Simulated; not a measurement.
# MoS2: relaxing the atoms and phonons

Aim: for MoS2, 2 runs in a chain (relaxing the atoms and phonons).

Computed with an electronic-structure code (DFT PBE, scalar-relativistic, plane waves, PAW, unless a step's input says otherwise).

**Experimental background.**

From “Stacking-Dependent Interlayer Phonons in 3R and 2H MoS2”, 2019, arxiv:1901.11230, for a bulk crystal of MoS2 at 300 K: Raman line 32.9 cm⁻¹.

The runs below are set against these values where they give the same quantity.

### Step 1. The starting structure

The structure is hexagonal, space group P6_3/mmc (No. 194). The conventional cell has a = 3.169 Å, b = 3.169 Å, c = 12.324 Å, α = 90.00°, β = 90.00°, γ = 120.00°. Around Mo (site symmetry -6m2) lie 6 S at 2.41 Å. S (site symmetry 3m) has 3 Mo at 2.41 Å as nearest neighbours.

Structure file:

```
Mo S
1.0
     3.16900    0.00000    0.00000
    -1.58450    2.74443    0.00000
     0.00000    0.00000   12.32400
Mo S
2 4
Direct
  0.33333 0.66667 0.25000
  0.66667 0.33333 0.75000
  0.33333 0.66667 0.62300
  0.66667 0.33333 0.12300
  0.33333 0.66667 0.87700
  0.66667 0.33333 0.37700
```

The structure rests on an entry of the Crystallography Open Database; cell or positions may have been set otherwise for this series.

### Step 2. Relaxing the atoms: MoS2, no spin

Input file input.yaml:

```yaml
crystal:
  lattice:
    - [3.169, 0.0, 0.0]
    - [-1.5845, 2.7444345046, 0.0]
    - [0.0, 0.0, 12.324]
  atoms:
    - { symbol: Mo, position: [0.3333333333, 0.6666666667, 0.25] }
    - { symbol: Mo, position: [0.6666666667, 0.3333333333, 0.75] }
    - { symbol: S, position: [0.3333333333, 0.6666666667, 0.623] }
    - { symbol: S, position: [0.6666666667, 0.3333333333, 0.123] }
    - { symbol: S, position: [0.3333333333, 0.6666666667, 0.877] }
    - { symbol: S, position: [0.6666666667, 0.3333333333, 0.377] }
scf:
  occupations: { method: fixed }
output:
  forces: true
  stress: true
  eigenvalues: true
  write_density: true
  write_potential: true
  elf: true
  volumetric_format: npy
kpoints:
  mp_grid: { grid: [10, 10, 3] }
hamiltonian:
  xc: pbe
relax:
  f_tol: 0.003
  max_steps: 60
```

On the command line:

```sh
$ dft run input.yaml --threads 8 --pin off --max-ram 32768MiB --backend cpu --events-out ev --progress --plain --runs-dir out
```

What it wrote:

```text
Warning: output.stress: scf.convergence.dr2_threshold = 9e-9 eV (the default of a walk held to its f_tol) is looser than the 6e-10 eV advised for a printed stress (1e-10 eV for each atom of the cell: 6). What an SCF threshold leaves in a stress goes as its square root, and in the free energy as the threshold itself, and one threshold admits the most on a small cell: of the crystals measured, under no hybrid functional and no lock of the moments, on runs that ended without the residual-converged pass, on stresses that held no estimate of that error, the worst erred by over 100 MPa in a component at 1e-7 eV an atom and by under 5 at 1e-10. Every solve of this run answers to scf.convergence.dr2_threshold, and the tensor of one is reported: a single SCF on the reported geometry and on this run's grids (its basis.xc_grid and basis.ecutrho_ratio typed), with scf.convergence.dr2_threshold at 6e-10 eV or tighter, prints it and tightens no other solve. Else set scf.convergence.dr2_threshold to 6e-10 eV or tighter. The threshold is an SCF's pass mark: one that does not reach it within its budget of iterations ends unconverged, or closes short of it on a stop that the run arms, and scf.convergence.dr2_threshold's page says what that costs each kind of run
Warning: RAYON_NUM_THREADS=8 ignored (pool sized by the plan → 8); use --threads N
Engine: dft, x86_64-unknown-linux-gnu
Pseudopotentials: kind: paw
Pseudopotential: Mo, paw, valence charge 14, recommended cutoff 420 eV (normal), Mo.paw
Pseudopotential: S, paw, valence charge 6, recommended cutoff 420 eV (normal), S.paw
Functional definition: PBE
  parameter kappa = 0.804
  parameter beta = 0.06672455060314922
  exchange = pbe_x(kappa = kappa, mu = beta*pi^2/3)
  correlation = pbe_c(beta = beta)
Crystal: 6 atoms, lattice volume = 107.183 Å³
Basis set: ecut = 420 eV, 2081 PW (Γ), exchange–correlation on 48×48×180 points (8 copies of the dense FFT grid, shifted against one another)
Bands: 32, of which v1, the nominal top of the filled ones, is band 26 counted from 1 (25 counted from 0)
Symmetry: 24 space group operations
Space group: P63/mmc (ITA 194), of the structure as read, at distance tolerance 4.8e-5 Å
k-points: 28 of 300
Non-local potential: Mo, projectors of the file, l = 0: 3, l = 1: 2, l = 2: 2, l = 3: 1
Non-local potential: S, projectors of the file, l = 0: 2, l = 1: 2, l = 2: 2
PAW form: soft (Blöchl's): semilocal exchange-correlation on the pseudo side does not see the compensation charge
PAW one-centre angular grid: Mo, 590 points (default); XC on 64 Gauss nodes
PAW one-centre angular grid: S, 110 points (default); XC on 64 Gauss nodes
Initial density: superposition of atomic densities (neutral atoms: chi_scale 0, normalization atom), corrected by the library's trained network
Initial wavefunctions: pseudopotential atomic-orbital guess
Functional: x = pbe(κ = 0.804, μ = 0.2195149727645171), c = pbe(β = 0.06672455060314922)
SCF iter   1: F=—  HF=-13525.527260 eV  |F-HF|=—  |Δ(HF+E_count)|=         —  Δρ=5.47e-3  dr2=7.48e-3  ethr=1.77e-3  ⟨swp⟩=5.0  Hψ=3255  notcnv=0  defer=89
preconditioner: auto → Resta (q_TF=auto, 2.418 Å⁻¹)  ε∞=8.7  [insulator: Δε(μ)=0.930 eV  Ē_g=7.756 eV  n_scr=26 (ndim 8)  ℏωp=21.5 eV  f_vac=0.016  ε∞_Penn≈8.7]
SCF iter   2: F=—  HF=-13525.536434 eV  |F-HF|=—  |Δ(HF+E_count)|=   9.17e-3  Δρ=3.14e-3  dr2=2.38e-3  ethr=1.44e-5  ⟨swp⟩=2.0  Hψ=1680  notcnv=0  defer=112
SCF iter   3: F=—  HF=-13525.541180 eV  |F-HF|=—  |Δ(HF+E_count)|=   4.75e-3  Δρ=4.62e-4  dr2=5.51e-4  ethr=4.58e-6  ⟨swp⟩=2.0  Hψ=1349  notcnv=0  defer=112
SCF iter   4: F=—  HF=-13525.541124 eV  |F-HF|=—  |Δ(HF+E_count)|=   5.54e-5  Δρ=1.16e-4  dr2=9.24e-6  ethr=1.06e-6  ⟨swp⟩=2.0  Hψ=1148  notcnv=0  defer=49
SCF iter   5: F=—  HF=-13525.541267 eV  |F-HF|=—  |Δ(HF+E_count)|=   1.43e-4  Δρ=4.92e-5  dr2=2.24e-6  ethr=1.78e-8  ⟨swp⟩=2.0  Hψ=1226  notcnv=0  defer=40
SCF iter   6: F=-13525.541269 eV  HF=-13525.541269 eV  |F-HF|=2.87e-8  |Δ(HF+E_count)|=   1.92e-6  Δρ=8.24e-6  dr2=8.09e-8  ethr=4.33e-10  ⟨swp⟩=12.9  Hψ=7586  notcnv=0
SCF 1 converged in 6 iterations: F = -13525.541269 eV  dr2 = 8.09e-8
relax step   1: F+E_penalty+E_count = -13525.54126943 eV  Δ(F+E_penalty+E_count) = +0.000e0 eV  max|allowed force component| = 6.548e-2 eV/Å  Δτ_max = 0.0000 Å  (6 SCF iters, dr2 threshold 2.25e-7 eV, accepted)
Initial density: handed on by an earlier stage of this run
Initial wavefunctions: those handed on with the density
iter 1 solved again at ethr=2.55e-7 eV; its pass at ethr=3.10e-3 eV (dr2=1.32e-4 eV) is discarded
SCF iter   1: F=—  HF=-13525.541529 eV  |F-HF|=—  |Δ(HF+E_count)|=         —  Δρ=3.71e-4  dr2=1.34e-4  ethr=2.55e-7  ⟨swp⟩=2.0  Hψ=2905  notcnv=0  defer=108
preconditioner: auto → Resta (q_TF=auto, 2.418 Å⁻¹)  ε∞=8.7  [insulator: Δε(μ)=0.932 eV  Ē_g=7.767 eV  n_scr=26 (ndim 8)  ℏωp=21.5 eV  f_vac=0.015  ε∞_Penn≈8.7]
SCF iter   2: F=—  HF=-13525.541618 eV  |F-HF|=—  |Δ(HF+E_count)|=   8.90e-5  Δρ=1.87e-4  dr2=3.37e-5  ethr=2.55e-7  ⟨swp⟩=2.0  Hψ=1155  notcnv=0  defer=108
SCF iter   3: F=—  HF=-13525.541611 eV  |F-HF|=—  |Δ(HF+E_count)|=   6.66e-6  Δρ=9.68e-5  dr2=1.16e-5  ethr=6.47e-8  ⟨swp⟩=2.1  Hψ=1184  notcnv=0  defer=108
SCF iter   4: F=—  HF=-13525.541609 eV  |F-HF|=—  |Δ(HF+E_count)|=   2.11e-6  Δρ=1.71e-5  dr2=5.68e-7  ethr=2.23e-8  ⟨swp⟩=2.0  Hψ=1229  notcnv=0  defer=108
SCF iter   5: F=-13525.541609 eV  HF=-13525.541609 eV  |F-HF|=8.40e-9  |Δ(HF+E_count)|=   4.35e-8  Δρ=4.16e-6  dr2=3.11e-8  ethr=5.15e-10  ⟨swp⟩=12.5  Hψ=6381  notcnv=0
SCF 2 converged in 5 iterations: F = -13525.541609 eV  dr2 = 3.11e-8
relax step   2: F+E_penalty+E_count = -13525.54160942 eV  Δ(F+E_penalty+E_count) = -3.400e-4 eV  max|allowed force component| = 3.181e-2 eV/Å  Δτ_max = 0.0050 Å  (5 SCF iters, dr2 threshold 2.68e-7 eV, accepted)
SCF iter   1: F=—  HF=-13525.541597 eV  |F-HF|=—  |Δ(HF+E_count)|=         —  Δρ=1.22e-4  dr2=1.42e-5  ethr=2.72e-7  ⟨swp⟩=2.4  Hψ=2082  notcnv=0  defer=112
preconditioner: auto → Resta (q_TF=auto, 2.418 Å⁻¹)  ε∞=8.7  [insulator: Δε(μ)=0.929 eV  Ē_g=7.763 eV  n_scr=26 (ndim 8)  ℏωp=21.5 eV  f_vac=0.015  ε∞_Penn≈8.7]
SCF iter   2: F=—  HF=-13525.541714 eV  |F-HF|=—  |Δ(HF+E_count)|=   1.17e-4  Δρ=6.18e-5  dr2=3.54e-6  ethr=2.73e-8  ⟨swp⟩=1.6  Hψ=1277  notcnv=0  defer=40
SCF iter   3: F=—  HF=-13525.541713 eV  |F-HF|=—  |Δ(HF+E_count)|=   7.35e-7  Δρ=3.05e-5  dr2=1.18e-6  ethr=6.80e-9  ⟨swp⟩=2.0  Hψ=1169  notcnv=0  defer=40
SCF iter   4: F=-13525.541713 eV  HF=-13525.541713 eV  |F-HF|=5.10e-9  |Δ(HF+E_count)|=   2.13e-7  Δρ=5.44e-6  dr2=4.03e-8  ethr=1.22e-10  ⟨swp⟩=10.0  Hψ=6613  notcnv=0
SCF 3 converged in 4 iterations: F = -13525.541713 eV  dr2 = 4.03e-8
relax step   3: F+E_penalty+E_count = -13525.54171316 eV  Δ(F+E_penalty+E_count) = -1.037e-4 eV  max|allowed force component| = 2.330e-5 eV/Å  Δτ_max = 0.0016 Å  (4 SCF iters, dr2 threshold 6.32e-8 eV, accepted)
iter 1 solved again at ethr=7.17e-11 eV; its pass at ethr=3.10e-3 eV (dr2=3.73e-8 eV) is discarded
SCF iter   1: F=—  HF=-13525.541594 eV  |F-HF|=—  |Δ(HF+E_count)|=         —  Δρ=5.56e-6  dr2=3.72e-8  ethr=7.17e-11  ⟨swp⟩=1.0  Hψ=2464  notcnv=0
SCF iter   2: F=—  HF=-13525.541713 eV  |F-HF|=—  |Δ(HF+E_count)|=   1.19e-4  Δρ=3.35e-6  dr2=1.72e-8  ethr=7.15e-11  ⟨swp⟩=2.0  Hψ=1300  notcnv=0
SCF iter   3: F=-13525.541713 eV  HF=-13525.541713 eV  |F-HF|=3.53e-10  |Δ(HF+E_count)|=   3.33e-9  Δρ=8.57e-7  dr2=1.10e-9  ethr=1.73e-11  ⟨swp⟩=7.1  Hψ=4786  notcnv=0
SCF 4 converged in 3 iterations: F = -13525.541713 eV  dr2 = 1.10e-9
relax step   4: F+E_penalty+E_count = -13525.54171317 eV  Δ(F+E_penalty+E_count) = -1.033e-8 eV  max|allowed force component| = 3.349e-5 eV/Å  Δτ_max = 0.0000 Å  (3 SCF iters, accepted)
SCF converged after 3 iterations
Free energy (F): -13525.541713 eV
Harris-Foulkes:  -13525.541713 eV  (|F-HF|=3.53e-10)
Internal energy: -13525.541713 eV  (E = F + TS)
E sigma→0 (E₀):  -13525.541713 eV
Fermi energy:    10.905881 eV
--- Per-component energies (eV) ---
  E_band       = -312.722355
  E_kinetic    = 1312.450754
  E_local      = -3932.997937  (includes V_loc(G=0)·N_el)
  E_nonlocal   = 398.397434
  E_hartree    = 1513.253096
  E_xc         = -757.260575
  E_vxc        = -810.368574  (∫ρ·V_xc dr)
  E_paw        = -8803.080694  (= ΣΔE_a)
  E_vpaw       = -306.710101  (= ΣTr[D̂ρ^β])
  E_aug_tail   = 0.000083  (compensation charges beyond the density's cutoff)
  E_ewald      = -3256.303873
  E_smearing   = -0.000000  (= −TS)
  E_closure    = 0.000000  (closes the sum)
  Σ components = -13525.541713   (vs F -13525.541713, Δ=0.00e0)
--- Forces (eV/Å), atoms counted from 1 ---
  atom   1  Mo    -0.00000000    -0.00000000     0.00000000
  atom   2  Mo     0.00000000     0.00000000     0.00000000
  atom   3  S      0.00000000     0.00000000    -0.00003349
  atom   4  S      0.00000000    -0.00000000    -0.00003349
  atom   5  S     -0.00000000     0.00000000     0.00003349
  atom   6  S      0.00000000    -0.00000000     0.00003349
  max |Σ_I F_I| component: 6.94e-18 eV/Å
--- Stress (GPa, compression-positive) ---
        2.051116       0.000000      -0.000000
        0.000000       2.051116      -0.000000
       -0.000000      -0.000000       2.830887
  P = ⅓ Tr σ = 2.3110 GPa (23.110 kbar)
--- Band table (eV; the first three rows and the last of 28) ---
  k-point 0: bands = ["-50.6203", "-50.6203", "-24.7675", "-24.7674", "-24.5464", "-24.5464", "-24.5464", "-24.5464", "-4.0672", "-3.8022", "-2.8427", "-2.4059", "4.0328", "5.0576", "7.4231", "7.6045", "7.6045", "7.6175", "7.6175", "8.7053", "8.7053", "8.7511", "8.7511", "9.7121", "9.7611", "10.9059", "12.9959", "12.9959", "13.0231", "13.0231", "13.1704", "13.1704"]
  k-point 1: bands = ["-50.6203", "-50.6203", "-24.7675", "-24.7674", "-24.5465", "-24.5465", "-24.5464", "-24.5464", "-4.0139", "-3.8852", "-2.7187", "-2.5042", "4.2378", "4.7297", "7.6077", "7.6077", "7.6142", "7.6142", "7.8970", "8.7167", "8.7167", "8.7397", "8.7397", "8.8258", "10.4135", "10.7905", "12.9976", "12.9976", "13.0088", "13.0088", "13.2202", "13.2202"]
  k-point 2: bands = ["-50.6165", "-50.6165", "-24.7600", "-24.7599", "-24.5846", "-24.5846", "-24.5551", "-24.5551", "-3.9166", "-3.6540", "-2.7715", "-2.3533", "4.2036", "5.2226", "7.1297", "7.2746", "7.3004", "7.7559", "7.7767", "8.1888", "8.4698", "8.5221", "8.8567", "9.7692", "9.8675", "10.6114", "12.8379", "12.8746", "12.9130", "12.9918", "13.0541", "13.1905"]
  k-point 27: bands = ["-50.5763", "-50.5763", "-24.8553", "-24.8553", "-24.7695", "-24.7695", "-24.6800", "-24.6800", "-1.8111", "-1.7890", "-1.7186", "-1.6969", "4.7946", "4.8696", "5.2810", "5.3590", "6.3048", "6.3672", "6.5442", "6.6436", "7.2447", "7.4166", "8.0813", "8.2738", "10.0451", "10.1212", "12.0525", "12.0875", "13.0129", "13.4242", "13.6609", "13.7000"]
--- Relaxed structure (4 steps of the walk, 4 accepted, 0 SCFs on fresh bases) ---
  F+E_penalty+E_count = -13525.54171317 eV   max|allowed force component| = 3.349e-5 eV/Å
  atoms:
    - { symbol: Mo, position: [0.33333333333333337, 0.6666666666666667, 0.24999999999999997] }
    - { symbol: Mo, position: [0.6666666666666666, 0.33333333333333337, 0.75] }
    - { symbol: S, position: [0.33333333333333337, 0.6666666666666667, 0.6232747442825026] }
    - { symbol: S, position: [0.6666666666666666, 0.33333333333333337, 0.1232747442825027] }
    - { symbol: S, position: [0.33333333333333337, 0.6666666666666667, 0.8767252557174972] }
    - { symbol: S, position: [0.6666666666666666, 0.33333333333333337, 0.37672525571749726] }
```

Wall time 3.1 s (8 threads of Intel Xeon Platinum 8259CL at 2.50GHz (Skylake/Cascade Lake), shared host); peak memory 0.63 GiB.

Relaxation path:

| step | energy from step 1 (eV/cell) | largest force component (eV/Å) |
| --- | --- | --- |
| 1 | 0.0000 | 0.0655 |
| 2 | -0.0003 | 0.0318 |
| 3 | -0.0004 | 0.0000 |
| 4 | -0.0004 | 0.0000 |

Step 1 is the start.

Density in a lattice plane of the grid's cell (edges 3.17 and 12.32 Å, at 0.333 of the third edge), which holds Mo and S.

Values in e/Å³, 12 rows by 6 columns:
```
0.26 0.39 0.27 0.11 0.07 0.11
0.42 0.48 0.43 0.44 0.62 0.44
0.49 0.24 0.56 4.56 6.48 4.50
0.42 0.48 0.43 0.44 0.62 0.44
0.26 0.39 0.27 0.11 0.07 0.11
0.04 0.04 0.04 0.06 0.08 0.06
0.26 0.09 0.27 0.96 1.18 0.94
0.42 0.23 0.43 1.01 1.04 0.99
0.49 0.96 0.55 0.27 0.25 0.27
0.42 0.23 0.43 1.01 1.04 0.99
0.26 0.09 0.27 0.96 1.18 0.94
0.04 0.04 0.04 0.06 0.08 0.06
```
Columns run along the first of these edges and rows up along the second, over one cell in 6 and 12 even steps from the bottom left corner. Atoms in the plane (fractional): Mo at (0.67, 0.75), S at (0.67, 0.12), S at (0.67, 0.38).

ELF in the same plane.

Ten even steps from '0' (0.02) to '9' (0.95):
```
464000
787202
776212
242474
222737
242474
776212
787202
464000
000131
404999
717838
716727
212666
242111
212666
716727
717838
404999
000131
```
Columns run along the first of these edges and rows up along the second, over one cell in 6 and 20 even steps from the bottom left corner. Atoms in the plane (fractional): Mo at (0.67, 0.75), S at (0.67, 0.12), S at (0.67, 0.38).

Both are smooth fields of the valence electrons: close to the nuclei they are not physical.

The highest ELF values outside the cores: 0.95 beside S, off the lines to its neighbours, 0.9 Å from S; 0.87 on the S–Mo line, 0.8 Å from S.

(Part 1 of 2 ends here.)
